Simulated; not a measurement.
# Li (Im-3m): a series of runs

One crystal, Li, is run at these levels: PBE; tasks: single point, equation of state.

All numbers are computed with an electronic-structure code; they aren't measurements. Logs are shortened: lines on timing, memory, paths and dates and some standing lists are left out, and cuts for length are marked.

### 1 The crystal as given

The structure is cubic, space group Im-3m (No. 229). The conventional cell has a = 3.509 Å, b = 3.509 Å, c = 3.509 Å, α = 90.00°, β = 90.00°, γ = 90.00°. Around Li (site symmetry m-3m) lie 8 Li at 3.04 Å.

### 2 Single point, PBE, 20.31 Å³/atom (volume scaled by 0.94)

The input, input.yaml:

```yaml
crystal:
  lattice:
    - [-1.7188307657, 1.7188307657, 1.7188307657]
    - [1.7188307657, -1.7188307657, 1.7188307657]
    - [1.7188307657, 1.7188307657, -1.7188307657]
  atoms:
    - { symbol: Li, position: [0.0, 0.0, 0.0] }
hamiltonian:
  xc: pbe
  pseudopotentials: { kind: nc }
kpoints:
  mp_grid: { grid: [11, 11, 11] }
scf:
  occupations: { method: fermi_dirac, width: 0.05 }
output:
  forces: true
  stress: true
  eigenvalues: true
```

Potentials or basis: NC.

The run is started by

```console
$ dft run input.yaml --threads 2 --pin off --max-ram 5632MiB --backend cpu --events-out ev --progress --plain --runs-dir out
```

What it wrote:

```text
Warning: RAYON_NUM_THREADS=2 ignored (pool sized by the plan → 2); use --threads N
Engine: dft, aarch64-unknown-linux-gnu
Pseudopotentials: kind: nc
Pseudopotential: Li, nc, valence charge 3, recommended cutoff 1034.032677 eV (normal), Li.nc.paw
Functional definition: PBE
  parameter kappa = 0.804
  parameter beta = 0.06672455060314922
  exchange = pbe_x(kappa = kappa, mu = beta*pi^2/3)
  correlation = pbe_c(beta = beta)
Crystal: 1 atoms, lattice volume = 20.312 Å³
Basis set: ecut = 1034.032677 eV, 1505 PW (Γ), exchange–correlation on 64×64×64 points (8 copies of the dense FFT grid, shifted against one another)
Bands: 6, of which v1, the nominal top of the filled ones, is band 2 counted from 1 (1 counted from 0)
Symmetry: 48 space group operations
Space group: Im-3m (ITA 229), of the structure as read, at distance tolerance 2.7e-5 Å
k-points: 56 of 1331
Non-local potential: Li, projectors of the file, l = 0: 2, l = 1: 2
Initial density: superposition of atomic densities (chi_scale 0.1, normalization cell)
Initial wavefunctions: pseudopotential atomic-orbital guess
Functional: x = pbe(κ = 0.804, μ = 0.2195149727645171), c = pbe(β = 0.06672455060314922)
SCF iter   1: F=—  HF=-196.882964 eV  |F-HF|=—  |Δ(HF+E_count)|=         —  Δρ=4.75e-3  dr2=4.05e-3  ethr=3.10e-3  ⟨swp⟩=5.4  Hψ=3209  notcnv=0
preconditioner: auto → none  [insulator: Δε(μ)=0.183 eV  Ē_g=10.667 eV  σ=0.050 eV  W_gap=0.51  n_scr=0 (ndim 8)  ℏωp=8.2 eV  f_vac=0.000  D(μ)=0.48/eV (n_scr^D=0)  ε∞_Penn≈1.6]
SCF iter   2: F=—  HF=-196.881631 eV  |F-HF|=—  |Δ(HF+E_count)|=   1.33e-3  Δρ=1.94e-3  dr2=8.45e-4  ethr=1.35e-4  ⟨swp⟩=1.5  Hψ=840  notcnv=0  defer=4
SCF iter   3: F=—  HF=-196.881344 eV  |F-HF|=—  |Δ(HF+E_count)|=   2.87e-4  Δρ=2.37e-4  dr2=2.51e-6  ethr=2.82e-5  ⟨swp⟩=2.0  Hψ=384  notcnv=0  defer=6
SCF iter   4: F=—  HF=-196.881336 eV  |F-HF|=—  |Δ(HF+E_count)|=   8.69e-6  Δρ=2.22e-5  dr2=1.55e-8  ethr=3.33e-9  ⟨swp⟩=6.7  Hψ=2017  notcnv=0
SCF iter   5: F=-196.881336 eV  HF=-196.881336 eV  |F-HF|=1.60e-10  |Δ(HF+E_count)|=   3.76e-9  Δρ=2.69e-6  dr2=1.72e-10  ethr=5.16e-10  ⟨swp⟩=2.0  Hψ=897  notcnv=0
SCF 1 converged in 5 iterations: F = -196.881336 eV  dr2 = 1.72e-10
SCF converged after 5 iterations
Free energy (F): -196.881336 eV
Harris-Foulkes:  -196.881336 eV  (|F-HF|=1.60e-10)
Internal energy: -196.877617 eV  (E = F + TS)
E sigma→0 (E₀):  -196.879476 eV
Entropy (-TS):   -0.003719 eV (-3.719 meV/atom)
Fermi energy:    0.949966 eV
--- Per-component energies (eV) ---
  E_band       = -91.574593
  E_kinetic    = 145.544492
  E_local      = -139.761748  (includes V_loc(G=0)·N_el)
  E_nonlocal   = -137.965718
  E_hartree    = 49.808174
  E_xc         = -45.904871
  E_vxc        = -59.007975  (∫ρ·V_xc dr)
  E_ewald      = -68.597946
  E_smearing   = -0.003719  (= −TS)
  E_closure    = -0.000000  (closes the sum)
  Σ components = -196.881336   (vs F -196.881336, Δ=0.00e0)
--- Forces (eV/Å), atoms counted from 1 ---
  atom   1  Li    -0.00000000    -0.00000000    -0.00000000
  max |Σ_I F_I| component: 5.14e-34 eV/Å
--- Stress (GPa, compression-positive) ---
       -0.042738       0.000000       0.000000
        0.000000      -0.042738      -0.000000
       -0.000000       0.000000      -0.042738
  P = ⅓ Tr σ = -0.0427 GPa (-0.427 kbar)
--- Band table (eV; the first three rows and the last of 56) ---
  k-point 0: bands = ["-45.5777", "-2.6343", "15.5218", "15.5218", "15.5218", "20.2908"]
  k-point 1: bands = ["-45.5762", "-2.4778", "14.4548", "14.8040", "15.2510", "18.5570"]
  k-point 2: bands = ["-45.5721", "-2.0076", "11.7908", "13.5603", "14.5533", "17.1051"]
  k-point 55: bands = ["-45.5460", "5.4520", "6.5513", "6.5513", "8.8052", "9.8383"]
```

Run time: 1.2 s. Hardware: 2 threads of Arm Neoverse N1, shared host; peak memory 0.22 GiB.

Results:

```
Free energy            : -196.8813 eV
Pressure               : 0.0 GPa
Band gap on the k mesh : none (metal or under the smearing width)
```

### 3 Single point, PBE, 20.74 Å³/atom (volume scaled by 0.96)

The input, input.yaml:

```yaml
crystal:
  lattice:
    - [-1.7309356065, 1.7309356065, 1.7309356065]
    - [1.7309356065, -1.7309356065, 1.7309356065]
    - [1.7309356065, 1.7309356065, -1.7309356065]
  atoms:
    - { symbol: Li, position: [0.0, 0.0, 0.0] }
hamiltonian:
  xc: pbe
  pseudopotentials: { kind: nc }
kpoints:
  mp_grid: { grid: [11, 11, 11] }
scf:
  occupations: { method: fermi_dirac, width: 0.05 }
output:
  forces: true
  stress: true
  eigenvalues: true
  write_density: true
  write_potential: true
  elf: true
  volumetric_format: npy
```

Potentials or basis: NC.

The run is started by

```console
$ dft run input.yaml --threads 2 --pin off --max-ram 5632MiB --backend cpu --events-out ev --progress --plain --runs-dir out
```

It took 1.8 s on 2 threads of Arm Neoverse N1, shared host; peak memory 0.23 GiB.

The run converged. Its results:

| Quantity | Value |
| --- | --- |
| Free energy | -196.8808 eV |
| Pressure | -0.3 GPa |
| Band gap on the k mesh | none (metal or under the smearing width) |

### 4 Single point, PBE, 21.18 Å³/atom (volume scaled by 0.98)

The input, input.yaml:

```yaml
crystal:
  lattice:
    - [-1.7428734707, 1.7428734707, 1.7428734707]
    - [1.7428734707, -1.7428734707, 1.7428734707]
    - [1.7428734707, 1.7428734707, -1.7428734707]
  atoms:
    - { symbol: Li, position: [0.0, 0.0, 0.0] }
hamiltonian:
  xc: pbe
  pseudopotentials: { kind: nc }
kpoints:
  mp_grid: { grid: [11, 11, 11] }
scf:
  occupations: { method: fermi_dirac, width: 0.05 }
output:
  forces: true
  stress: true
  eigenvalues: true
```

The run is started by

```console
$ dft run input.yaml --threads 2 --pin off --max-ram 5632MiB --backend cpu --events-out ev --progress --plain --runs-dir out
```

Wall time 1.3 s (2 threads of Arm Neoverse N1, shared host); peak memory 0.23 GiB.

The run converged. Its results:

```yaml
Free_energy: -196.8796 eV
Pressure: -0.6 GPa
Band_gap_on_the_k_mesh: none (metal or under the smearing width)
```

### 5 Single point, PBE, 21.61 Å³/atom

The input, input.yaml:

```yaml
crystal:
  lattice:
    - [-1.75465, 1.75465, 1.75465]
    - [1.75465, -1.75465, 1.75465]
    - [1.75465, 1.75465, -1.75465]
  atoms:
    - { symbol: Li, position: [0.0, 0.0, 0.0] }
hamiltonian:
  xc: pbe
  pseudopotentials: { kind: nc }
kpoints:
  mp_grid: { grid: [11, 11, 11] }
scf:
  occupations: { method: fermi_dirac, width: 0.05 }
output:
  forces: true
  stress: true
  eigenvalues: true
  write_density: true
  write_potential: true
  elf: true
  volumetric_format: npy
```

The run is started by

```console
$ dft run input.yaml --threads 2 --pin off --max-ram 5632MiB --backend cpu --events-out ev --progress --plain --runs-dir out
```

Run time: 1.8 s. Hardware: 2 threads of Arm Neoverse N1, shared host; peak memory 0.23 GiB.

The run converged. Its results:

```
Free energy            : -196.8777 eV
Pressure               : -0.8 GPa
Band gap on the k mesh : none (metal or under the smearing width)
```

### 6 Single point, PBE, 22.04 Å³/atom (volume scaled by 1.02)

The input, input.yaml:

```yaml
crystal:
  lattice:
    - [-1.7662705373, 1.7662705373, 1.7662705373]
    - [1.7662705373, -1.7662705373, 1.7662705373]
    - [1.7662705373, 1.7662705373, -1.7662705373]
  atoms:
    - { symbol: Li, position: [0.0, 0.0, 0.0] }
hamiltonian:
  xc: pbe
  pseudopotentials: { kind: nc }
kpoints:
  mp_grid: { grid: [11, 11, 11] }
scf:
  occupations: { method: fermi_dirac, width: 0.05 }
output:
  forces: true
  stress: true
  eigenvalues: true
```

Potentials or basis: NC.

The run is started by

```console
$ dft run input.yaml --threads 2 --pin off --max-ram 5632MiB --backend cpu --events-out ev --progress --plain --runs-dir out
```

It took 1.4 s on 2 threads of Arm Neoverse N1, shared host; peak memory 0.23 GiB.

It converged, with:

| Item | Value |
| --- | --- |
| Free energy | -196.8753 eV |
| Pressure | -1.0 GPa |
| Band gap on the k mesh | none (metal or under the smearing width) |

### 7 Single point, PBE, 22.47 Å³/atom (volume scaled by 1.04)

The input, input.yaml:

```yaml
crystal:
  lattice:
    - [-1.7777401479, 1.7777401479, 1.7777401479]
    - [1.7777401479, -1.7777401479, 1.7777401479]
    - [1.7777401479, 1.7777401479, -1.7777401479]
  atoms:
    - { symbol: Li, position: [0.0, 0.0, 0.0] }
hamiltonian:
  xc: pbe
  pseudopotentials: { kind: nc }
kpoints:
  mp_grid: { grid: [11, 11, 11] }
scf:
  occupations: { method: fermi_dirac, width: 0.05 }
output:
  forces: true
  stress: true
  eigenvalues: true
  write_density: true
  write_potential: true
  elf: true
  volumetric_format: npy
```

The run is started by

```console
$ dft run input.yaml --threads 2 --pin off --max-ram 5632MiB --backend cpu --events-out ev --progress --plain --runs-dir out
```

Wall time 1.9 s (2 threads of Arm Neoverse N1, shared host); peak memory 0.24 GiB.

Results (log left out):

* Free energy: -196.8722 eV
* Pressure: -1.2 GPa
* Band gap on the k mesh: none (metal or under the smearing width)

### 8 Single point, PBE, 22.91 Å³/atom (volume scaled by 1.06)

The input, input.yaml:

```yaml
crystal:
  lattice:
    - [-1.7890636389, 1.7890636389, 1.7890636389]
    - [1.7890636389, -1.7890636389, 1.7890636389]
    - [1.7890636389, 1.7890636389, -1.7890636389]
  atoms:
    - { symbol: Li, position: [0.0, 0.0, 0.0] }
hamiltonian:
  xc: pbe
  pseudopotentials: { kind: nc }
kpoints:
  mp_grid: { grid: [11, 11, 11] }
scf:
  occupations: { method: fermi_dirac, width: 0.05 }
output:
  forces: true
  stress: true
  eigenvalues: true
```

The run is started by

```console
$ dft run input.yaml --threads 2 --pin off --max-ram 5632MiB --backend cpu --events-out ev --progress --plain --runs-dir out
```

It took 1.4 s on 2 threads of Arm Neoverse N1, shared host; peak memory 0.23 GiB.

Results (log left out):

```
Free energy            : -196.8687 eV
Pressure               : -1.4 GPa
Band gap on the k mesh : none (metal or under the smearing width)
```

### 9 Equation of state, PBE

Potentials or basis: NC.

No new run: the results of the series are fitted here.

What came out:

```yaml
Equilibrium_volume: "20.25 Å³/atom (rough: see the caveat)"
Bulk_modulus: 13.9 GPa (rough)
```

Energy against volume, from the lowest point:
```
volume (Å³/atom)  energy (meV/atom)
          20.312               0.00
          20.744               0.50
          21.177               1.72
          21.609               3.59
          22.041               6.07
          22.473               9.10
          22.905              12.63
```

Caveat: the minimum lies near or beyond the end of the volumes run.
